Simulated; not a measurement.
ZnPt, DFT, PBEsol, PAW with the program's default frozen-core files, scalar-relativistic, run on 1 thread of Intel(R) Xeon(R) Platinum 8259CL CPU @ 2.50GHz (Skylake/Cascade Lake) on a shared host.

The cell comes from COD entry 1522602, which wasn't checked; take it as a given geometry. The listed cell was then made from it by scaling, straining or moving an atom.

Command: `dft run input.yaml --threads 1 --pin off --max-ram 3072MiB --backend cpu --events-out ev --progress --plain --runs-dir out`

```yaml
crystal:
  lattice:
    - [2.864, -0.02864, -0.02864]
    - [-0.02864, 2.864, -0.02864]
    - [-0.0351, -0.0351, 3.51]
  atoms:
    - { symbol: Zn, position: [0.5, 0.5, 0.5] }
    - { symbol: Pt, position: [0.0, 0.0, 0.0] }
kpoints:
  mp_grid: { grid: [11, 11, 9] }
scf:
  occupations: { method: fermi_dirac, width: 0.05 }
hamiltonian:
  xc: pbesol
  pseudopotentials: { kind: paw }
output:
  forces: true
  stress: true
  eigenvalues: true
  efg: { contact_densities: true }
  write_density: true
  write_potential: true
  elf: true
  volumetric_format: npy
```

(1) How large is the problem that the program sets up?

(2) About how long does it take, and how much memory does it use?

(3) And the same cell and mesh by all-electron PAW (datasets made for this crystal), asked for forces, stress, eigenvalues, efg, on the same hardware?

Results:

(1) 300 irreducible k-points, 563 plane waves at Γ, 19 bands.

(2) 14 s of wall time for 6 SCF iterations, with a peak of 0.5 GiB. Times on shared machines scatter by tens of per cent.

(3) 46 s, peak memory 0.9 GiB.
